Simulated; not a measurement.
A plane-wave DFT run (scalar-relativistic PAW potentials unless the input names others): input and command.

```yaml
crystal:
  lattice:
    - [-2.28513761, 2.28513761, 10.03935452]
    - [2.28513761, -2.28513761, 10.03935452]
    - [2.28513761, 2.28513761, -10.03935452]
  atoms:
    - { symbol: Li, position: [0.32554913, 0.32554913, 0.0] }
    - { symbol: Li, position: [0.07554913, 0.57554913, 0.5] }
    - { symbol: Li, position: [0.42445087, 0.92445087, 0.5] }
    - { symbol: Li, position: [0.67445087, 0.67445087, 0.0] }
    - { symbol: Ag, position: [0.25, 0.75, 0.5] }
    - { symbol: Ag, position: [0.5, 0.5, 0.0] }
    - { symbol: Sn, position: [0.82845046, 0.82845046, 0.0] }
    - { symbol: Sn, position: [0.57845046, 0.07845046, 0.5] }
    - { symbol: Sn, position: [0.92154954, 0.42154954, 0.5] }
    - { symbol: Sn, position: [0.17154954, 0.17154954, 0.0] }
basis:
  ecutwfc: 420
kpoints:
  mp_grid: { grid: [10, 10, 10], kspacing: 0.3 }
hamiltonian:
  xc: pbe
scf:
  occupations: { method: gaussian, width: 0.1 }
  max_iter: 100
output:
  forces: true
  eigenvalues: true
  stress: true
relax:
  adjacent_minimum: "off"
  f_tol: 0.02
  max_steps: 70
  cell: { stress_tol: 0.1 }
```

```bash
dft run input.yaml --threads 2 --pin off --max-ram 5120MiB --backend cpu --events-out ev --progress --plain --runs-dir out
```

**Question.** What is wrong with this input?

**Answer.** The program refuses it, because of a mesh typed together with a spacing (kpoints.mp_grid.kspacing: not typed → 0.3). Without that key it is accepted.

Abridged log:
```
Error: invalid value for `kpoints.mp_grid.kspacing`: mutually exclusive with `grid` — set one or the other
```